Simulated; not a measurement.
## Li3Pb, one cell by several methods

```
Li Pb
1.0
     0.00000    3.34350    3.27663
     3.34350    0.00000    3.27663
     3.34350    3.34350    0.00000
Li Pb
3 1
Direct
  0.50000 0.50000 0.50000
  0.25000 0.25000 0.25000
  0.75000 0.75000 0.75000
  0.00000 0.00000 0.00000
```

Atom numbers follow the list: Li1, Li2, Li3, Pb4.

The geometry is COD entry 1523128, unchecked; take it as a test cell. The listed cell was then made from it by scaling, straining or moving an atom.

Spin–orbit coupling is left out, though it moves levels of the heavy atoms by tenths of an eV or more.

Levels of theory: DFT, PBEsol, PAW with the program's default frozen-core files, scalar-relativistic; DFT, PBEsol, all-electron PAW with datasets made for the crystal, scalar-relativistic; DFT, PBEsol, all-electron LAPW, scalar-relativistic.

For PAW: a Γ-centred 11×11×11 k mesh, Fermi–Dirac smearing of 0.05 eV, cutoff 420 eV, no spin polarisation; the PAW files were made with PBE, and the program remakes their frozen cores for this functional. The crystal-made all-electron datasets (AE datasets) take a cutoff of 260 eV at this cell. LAPW targets a basis error of 1 meV/atom. The runs share mesh, smearing and spin set-up. Plane-wave (PAW) pressures include the program's estimate of the Pulay term.

Stress and pressure are positive in compression.

```tsv
quantity	PAW	AE datasets	LAPW
pressure (GPa)	-0.27	-0.28	-0.27
stress xx (GPa)	-0.38	-0.38	-0.38
stress zz (GPa)	-0.06	-0.07	-0.06
```

PAW's pressure differs from the LAPW value by about 0.01 GPa or less.

Run times: 3 timed runs behind this (inputs of 4 atoms) needed 11 to 40 s of wall time each, on one thread of Arm Neoverse V1. Launch command: `dft run input.yaml --threads 1 --pin off --max-ram 4096MiB --backend cpu --events-out ev --progress --plain --runs-dir out`. The hosts were shared, and the program was a development build.
